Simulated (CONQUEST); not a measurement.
The system is BAs.

```
As B
1.0
     3.37785    0.00000    0.00000
     0.00000    3.37785    0.00000
     0.00000    0.00000    4.77700
As B
2 2
Direct
  0.48130 0.00002 0.74960
  0.98130 0.50002 0.24960
  0.47566 0.51279 0.49052
  0.97566 0.01279 0.99052
```

The cell isn't the ideal one: atoms moved at random, drawn with an rms of 0.05 Å.

Base run:

| Item | Value |
| --- | --- |
| Program | CONQUEST 1.3 |
| Functional | PBE |
| Potentials or basis | PseudoDojo NC PBE, SZ, grid cutoff 120 Ha |
| k mesh | 8 × 8 × 6 |
| Occupations | fermi-dirac, width 0.05 eV |
| Spin | no spin polarisation |

Its results: pressure 12.7 GPa; largest force 1.335 eV/Å.

The run is repeated on the same cell with these changes: potentials or basis from PseudoDojo NC PBE, SZ, grid cutoff 120 Ha to PseudoDojo NC PBE, SZ, linear scaling with L range 14 bohr, grid cutoff 120 Ha; occupations from fermi-dirac, width 0.05 eV to none (density matrix without k points). What comes out?

Pressure 18.2 GPa; largest force 1.532 eV/Å.

Caveats: the atomic basis is small; the basis of atomic orbitals isn't converged, which shifts pressures, moduli and gaps; the density matrix is cut off at a finite range, which raises the energy and shifts forces and pressure (some runs).

Timing: of two timed runs behind this (PBE single point), the shorter took 21 s of wall time and the longer 3.8 min, on one thread of AMD EPYC 7R43 (Zen 3) or Intel Xeon Platinum 8375C (Ice Lake). Launch command of the longer: `OMP_NUM_THREADS=1 Conquest`. The hosts were shared with other jobs, which can slow a run.
